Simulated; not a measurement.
Working through a convergence test of the plane-wave cutoff of AlAs, space group P6_3mc

With the program, Python API.

Notebook, run cell by cell (the value of a cell's last expression is shown):

```python
import dft as az
import matplotlib.pyplot as plt

params = {
    'functional': 'PBEsol',
    'kgrid': (6, 6, 4),
    'occupations': 'fixed',
}
```

```python
cell = (
    az.Lattice.from_parameters(4.002394, 4.002394, 6.577805, alpha=90, beta=90, gamma=120)
    .space_group(186)
    .atom('Al', (1 / 3, 2 / 3, 0.000683))
    .atom('As', (1 / 3, 2 / 3, 0.375317))
)

cell.resolved().sites[-1]
```

    Site(symbol='As', position=(0.6666666666666666, 0.3333333333333333, 0.875317), moment=None, axis=None, held=None, saved=None)

```python
calc = (
    cell.calculation()
    .functional(params['functional'])
    .kpoints(*params['kgrid'])
    .occupations(params['occupations'])
    .band_table()
)
```

```python
rows = []
for value in [300, 400, 500, 600]:
    report = calc.basis(value).run().report
    rows.append((value, report['free_energy_ev'] / len(report['lattice']['sites']), report['n_iterations'], report['gap_by_band_count_ev'], report['n_pw']))

print(' cutoff (eV)   F/atom (eV)    iterations  gap by band count (eV)   plane waves')
for row in rows:
    print(f'{str(row[0]):>12s}  {row[1]:12.5f}  {row[2]:12d}  {row[3]:22.3f}  {row[4]:12d}')

# the last row is the reference
for row in rows[:-1]:
    shift = 1000 * (row[1] - rows[-1][1])
    print(f'{row[0]}: {shift:+.2f} meV/atom' + ('  (within 2 meV)' if abs(shift) < 2 else ''))
plt.figure(figsize=(4.5, 3))
plt.plot([str(row[0]) for row in rows], [1000 * (row[1] - rows[-1][1]) for row in rows], 'o-')
plt.xlabel('cutoff (eV)')
plt.ylabel('F - F(last) (meV/atom)')
plt.tight_layout()
plt.savefig('ecut.png', dpi=100)
```

    DeckWarning: basis.ecutwfc = 300 eV is below the records' recommended 420 eV, and the density's cutoff is lower with it unless basis.ecutrho_ratio is high enough to keep the records' density cutoff: compare with a run at a higher cutoff
    DeckWarning: basis.ecutwfc = 400 eV is below the records' recommended 420 eV, and the density's cutoff is lower with it unless basis.ecutrho_ratio is high enough to keep the records' density cutoff: compare with a run at a higher cutoff
     cutoff (eV)   F/atom (eV)    iterations  gap by band count (eV)   plane waves
             300   -2669.16535             6                   1.661          1099
             400   -2669.21361             6                   1.660          1689
             500   -2669.21442             6                   1.660          2309
             600   -2669.21458             6                   1.660          3009
    300: +49.23 meV/atom
    400: +0.97 meV/atom  (within 2 meV)
    500: +0.17 meV/atom  (within 2 meV)

From 400 eV on it stays within 2 meV an atom of the value at 600 eV; the first row (300 eV) is off by 49.2 meV and the last but one by 0.17 meV. The energy falls steadily, as expected when plane waves are added.

Notes:
- Semilocal gaps usually lie well under measured ones.
- The structure comes from a database of computed cells and needn't be a stable or known phase.
- Gaps and levels are Kohn-Sham values on a finite set of k-points, without spin-orbit coupling.
- Warnings are shown shortened and without file and line.
- Shifts are counted from the last row, which is itself no proven limit.
- It ran for 4.3 s on 1 thread of AMD EPYC 9R45 96-Core Processor (Zen 5), with other jobs on the host, peak memory 0.48 GiB.
